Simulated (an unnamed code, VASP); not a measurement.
## BP: VASP beside the unnamed code

INCAR

```
ALGO = Fast
EDIFF = 1E-7
ENCUT = 520
GGA = PE
ISIF = 2
ISMEAR = 0
LASPH = True
LCHARG = False
LREAL = False
LWAVE = False
NBANDS = 16
NELM = 100
PREC = Accurate
SIGMA = 0.05
```

KPOINTS

```
k-points
0
Gamma
  12 12 6
```

File POSCAR:

```
BP
1.0
    3.1997587598      0.0000000000      0.0000000000
   -1.5998793799      2.7710723720      0.0000000000
    0.0000000000      0.0000000000      5.3055677954
B P
2 2
Direct
    0.6666666667      0.3333333333      0.5003782292
    0.3333333333      0.6666666667      0.0003782292
    0.6666666667      0.3333333333      0.8746217708
    0.3333333333      0.6666666667      0.3746217708
```

Input for the unnamed code:

```yaml
crystal:
  lattice:
    - [3.1997587598, 0.0, 0.0]
    - [-1.5998793799, 2.771072372, 0.0]
    - [0.0, 0.0, 5.3055677954]
  atoms:
    - { symbol: B, position: [0.6666666667, 0.3333333333, 0.5003782292] }
    - { symbol: B, position: [0.3333333333, 0.6666666667, 0.0003782292] }
    - { symbol: P, position: [0.6666666667, 0.3333333333, 0.8746217708] }
    - { symbol: P, position: [0.3333333333, 0.6666666667, 0.3746217708] }
basis:
  ecutwfc: 520.0
kpoints:
  mp_grid: { grid: [12, 12, 6] }
hamiltonian:
  xc: pbe
  pseudopotentials: { kind: paw }
scf:
  occupations: { method: gaussian, width: 0.05 }
output:
  forces: true
  stress: true
  eigenvalues: true
```

Measurements of this composition are mostly on another form, of space group No. 216.

Alike in both runs: task single point; functional PBE; k mesh 12 × 12 × 6; occupations gaussian, width 0.05 eV; no spin polarisation.

|  | VASP | unnamed code |
| --- | --- | --- |
| version | VASP 6.6.1 | unnamed code |
| potentials or method | VASP PAW PBE potentials, release 64 (B, P) | scalar-relativistic, plane waves, PAW |
| plane-wave cutoff (eV) | 520 | 520 |
| valence electrons in the cell | 16 | 16 |

|  | VASP | unnamed code | unnamed code less VASP |
| --- | --- | --- | --- |
| gap on the k mesh at the Fermi level (eV) | 1.07 | 1.08 | +0.006 |
| least direct gap on the mesh (eV) | 2.73 | 2.74 | +0.005 |
| pressure (GPa) | -0.2 | 0.0 | +0.22 |

A k mesh can miss the band edges. PBE gaps usually lie below the measured ones, often by a third to a half.

How long it took:

|  | VASP | unnamed code |
| --- | --- | --- |
| wall time | not given | 10 s |
| run on | 1 core | 1 thread |
| processor | AMD EPYC 7R13 (Zen 3) | Arm Neoverse N1 |
| launch command | `mpirun -np 1 vasp_std > vasp.out` | `dft run input.yaml --threads 1 --pin off --max-ram 2048MiB --backend cpu --events-out ev --progress --plain --runs-dir out` |

Each run was timed once on a shared host, so it is rough. A time includes anything else that the run computed. The unnamed code was a development build. These times show the scale of the cost.
